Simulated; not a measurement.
Runs of the program on LaSb. The structure is cubic, space group Fm-3m (No. 225). Conventional cell: a = 6.490 Å, b = 6.490 Å, c = 6.490 Å, α = 90.00°, β = 90.00°, γ = 90.00°. Around La (site symmetry m-3m) lie 6 Sb at 3.25 Å. Around Sb (site symmetry m-3m) lie 6 La at 3.25 Å.

```csv
task,level,spin,k mesh,cutoff (eV),smearing,atoms under strain,points for each segment of the path,gap on the mesh (eV),pressure (GPa)
single point,r2SCAN,"SOC, no magnetisation",5 × 5 × 5,500,tetrahedron,-,-,none,(a)
elastic constants,PBEsol,off,5 × 5 × 5,420,fermi-dirac 0.05 eV,relaxed,-,none,-0.9
band structure,r2SCAN+rVV10,"SOC, no magnetisation",5 × 5 × 5,500,gaussian 0.05 eV,-,14,none,1.2
single point,PBEsol,off,7 × 7 × 7,420,gaussian 0.05 eV,-,-,none,-0.9
```

Alike in all rows: potentials or basis built-in PAW; cell as given.

**Question.** Estimate the missing entries.

**Answer.** (a) 2.2.

Caveats: the PAW data sets come from PBE, with cores solved anew for the run's functional, which leaves a small shift of forces and pressure; the magnetic or orbital state may not be the lowest (some runs); with tetrahedron occupations forces and stress needn't match the slope of the energy (some runs); elastic constants of metals need much finer meshes, so these are rough (some runs); pairwise dispersion overbinds metals, which lowers pressure and volume (some runs).

A k mesh can miss the band edges, and rows without SOC leave out spin-orbit coupling on La, Sb.

A gap of «none» marks a metal or a gap under the smearing width.

Runs at the PBE level aren't shown here.

Cost: 4 timed runs behind this (inputs of 2 atoms) needed 2.5 to 62 s of wall time each, on 1 to 2 threads of Intel Xeon Platinum 8488C (Sapphire Rapids) or Intel Xeon at 2.3 GHz. For example: PBEsol single point, 2.5 s on one thread; PBEsol elastic-constant run, 4.1 s on 2 threads; r2SCAN single point with spin-orbit coupling, 18 s on one thread. Each time covers all that its run computed. The hosts were shared, so the times are rough. The program was a development build.
